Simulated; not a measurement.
# NiS2: predicting SCF behaviour

System: NiS2, an experimental structure (space group Pa-3); the cell holds 12 atoms. The computed pressure is over 10 GPa in size, so the cell is far from the computed equilibrium volume (the chosen U may not suit it). Source: COD entry 1544741; the sample's temperature and pressure aren't taken into account, and it need not be the stable phase.

```xyz
12
Lattice="5.5745 0.0000 0.0000 0.0000 5.5745 0.0000 0.0000 0.0000 5.5745" Properties=species:S:1:pos:R:3 pbc="T T T"
Ni    0.0000    0.0000    0.0000
Ni    2.7872    0.0000    2.7872
Ni    2.7872    2.7872    0.0000
Ni    0.0000    2.7872    2.7872
S     2.1958    2.1958    2.1958
S     0.5915    3.3787    4.9830
S     4.9830    0.5915    3.3787
S     3.3787    4.9830    0.5915
S     3.3787    3.3787    3.3787
S     4.9830    2.1958    0.5915
S     0.5915    4.9830    2.1958
S     2.1958    0.5915    4.9830
```

Site labels below count the atoms in this order, from 1.

The calculation used DFT, PBE+U, PAW, plane waves, scalar-relativistic in a development build ahead of 0.2.0.

```
Hubbard term (Dudarev form) : U − J = 6 eV on Ni d, on Löwdin-orthonormalised all-electron atomic orbitals
Plane-wave cutoff           : 420 eV
k-point mesh                : 4×4×4 (Γ-centred)
Occupations                 : Fermi–Dirac smearing, 0.02 eV
Spin                        : collinear, starting moments Ni1 2.00, Ni2 -2.00, Ni3 -2.00, Ni4 -2.00 μB
```

The total moment includes the space between the atomic spheres.

The starting density is a sum of atomic densities. β is the mixing step of the charge; the magnetisation has a step of its own, which the program sets unless it is named.

A static U favours moments and orbital order; the result depends on U and need not be the measured state. Only one magnetic start was run, with no search, so the state need not be the lowest.

Default run: converged in 17 iterations, ferrimagnetic, site moments Ni1 1.35, Ni2 -1.43, Ni3 -1.43, Ni4 -1.43 μB, total -4.00 μB per cell, a gap of 0.29 eV on the k-mesh. The search for lower states is off, and runs that name a mixer don't switch to direct minimisation.

Q: What happens with fixed occupations (limit 50 iterations)?

A: Input refused. inconsistent input (scf.occupations.method, magnetization): a σ = 0 step fill (method: fixed, or a smearing width below the step floor) with no hard lock on the total moment puts the same N_el/2 bands in each spin channel, which gives a total moment of zero, but the starting moments sum to -4.0000 μB; [...]

Q: What happens with k-point mesh 2x2x2 (limit 50 iterations)?

A: Converged in 20 iterations: free energy shifted by +5.9 meV/atom, forces change by up to 0.092 eV/Å, pressure 13.7 GPa against 13.6.

Q: Change to Fermi–Dirac width 0.01 eV, no switch to direct minimisation (limit 50 iterations). Does it converge, and to what?

A: Converged in 18 iterations: free energy unchanged, zero-width estimate unchanged.

Q: Outcome with iteration limit 15?

A: Not converged after 15 iterations. The run is cut off after 15 iterations, too early to settle (residual 6.2e+01 eV at the start, 4.3e-06 eV at the end).

Q: Change to negative β. Does it converge, and to what?

A: Input refused. invalid value for `scf.mixing.beta`: must be finite and in (0, 1]; got -0.3

Q: Rank these settings by the iterations they needed, fewest first.
A. default SCF settings
B. Broyden, β 0.4, magnetisation mixing 0.1
C. Broyden, β 0.3, preconditioner Kerker
D. direct minimisation

A: A (17), D (19), C (24), B (25).

Command:
```sh
dft run input.yaml --threads 2 --pin off --max-ram 5120MiB --backend cpu --events-out ev --progress --plain --runs-dir out
```

Machine: 2 threads of Arm Neoverse V2 (shared host).

Q: Estimate the wall time and peak memory of the default run on this machine.

A: 28 s, 0.71 GiB (17 iterations, 14 k-points after symmetry).
